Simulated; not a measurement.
# PbS with yttrium replacing Pb: a ladder of calculations

Cell of run 1: a supercell of PbS (space group Cmcm) built from a Materials Project structure (computed, not necessarily an observed phase), with all atoms left at the host's positions.

Space group Amm2 (No. 38); a = 8.5586, b = 12.4797, c = 11.9826 Å.

```
site  Wyckoff  site symmetry       x       y       z
   Y       2b            mm2  0.5000  0.5000  0.7028
 Pb2       2a            mm2  0.0000  0.5000  0.7028
 Pb3       4e            m..  0.5000  0.6667  0.2028
 Pb4       4d            m..  0.0000  0.6667  0.2028
 Pb7       4c            .m.  0.7500  0.5000  0.9639
 Pb9       8f              1  0.7500  0.6667  0.4639
 S13       2b            mm2  0.5000  0.5000  0.4785
 S14       2a            mm2  0.0000  0.5000  0.4785
 S15       4e            m..  0.5000  0.6667  0.9785
 S16       4d            m..  0.0000  0.6667  0.9785
 S19       4c            .m.  0.7500  0.5000  0.1881
 S21       8f              1  0.7500  0.6667  0.6881
```

One atom of each set is listed; the run and its k-mesh use a cell of 24 atoms with edges of 8.65, 11.98, 8.56 Å.

Relaxed positions (PBE, cell held):

Y (0.5000, 0.5000, 0.6781)
Pb2 (0.0000, 0.5000, 0.7026)
Pb3 (0.5000, 0.6696, 0.2032)
Pb4 (0.0000, 0.6604, 0.2050)
Pb7 (0.7505, 0.5000, 0.9647)
Pb9 (0.7511, 0.6675, 0.4650)
S13 (0.5000, 0.5000, 0.4631)
S14 (0.0000, 0.5000, 0.4772)
S15 (0.5000, 0.6641, 0.9773)
S16 (0.0000, 0.6695, 0.9810)
S19 (0.7581, 0.5000, 0.1926)
S21 (0.7309, 0.6544, 0.6928)

All runs are DFT with the program (plane waves and PAW, scalar-relativistic unless spin–orbit coupling is named, Γ-centred meshes, Fermi–Dirac smearing where given) in this cell, at cell charge +1.

Run 1: PBE, atoms at the host's positions; 420 eV, 3×3×2 k-points, smearing 0.01 eV.
Run 2: PBE, atoms relaxed; 420 eV, 3×3×2 k-points, smearing 0.01 eV.
Run 3: r2SCAN, at the relaxed atoms; 500 eV, 3×3×2 k-points, smearing 0.01 eV.

(1) What does each run give, and what moves the gradients most?

Answers

(1) 

| run | Y V_zz (η) | Pb3 V_zz (η) | Pb4 V_zz (η) | Pb7 V_zz (η) | Pb9 V_zz (η) |
| --- | --- | --- | --- | --- | --- |
| 1 | 3.21 (0.30) | -21.0 (0.14) | -27.8 (0.08) | -26.8 (0.13) | -19.62 (0.17) |
| 2 | 8.54 (0.13) | -23.5 (0.04) | -28.0 (0.00) | -17.78 (0.13) | -13.93 (0.23) |
| 3 | 8.99 (0.11) | -25.6 (0.03) | -30.3 (0.01) | -19.83 (0.12) | -16.03 (0.21) |

V_zz in 10²¹ V/m²; 5 of the 12 sets of like atoms are followed. Against run 1, the gradient tensors on these sites move by at most 9.21 in run 2 (Pb7), 7.30 in run 3 (Pb7). Taken one at a time, the positions of the atoms (as given or relaxed) move the tensors on these sites by up to 9.21 (largest principal value of the change, on Pb7), the functional (r2SCAN with its higher cutoff) by 2.35 (Pb4). On Pb9 V_xx and V_yy change places between runs (or their axes turn by over 50°), so η hides a larger change.

The defect repeats with the cell of 24 atoms, so it feels its images: sites between two images don't show the values beside a lone defect, and zeros or small values of η there can come from the images' arrangement. Pb carries a gradient in the pure host already, so the values there aren't the defect's effect alone. A uniform background compensates the cell's charge. Leaving out spin–orbit coupling shifts gradients on Pb by a few per cent, and by more where contributions nearly cancel. The relaxation keeps the site symmetry mm2 of the start, so the impurity can move only along its axis; a start off the site could end lower. In run 1 the atoms aren't at the calculated equilibrium (largest force 1.0 eV/Å).

Timing: 3 timed runs behind this (inputs of 24 atoms) took 74 s to 4.2 min of wall time each, on one thread of Intel Xeon Platinum 8488C (Sapphire Rapids). Launch command: `dft run input.yaml --threads 1 --pin off --max-ram 3072MiB --backend cpu --events-out ev --progress --plain --runs-dir out`. The machines were shared, so the times are rough. The program was a development build.
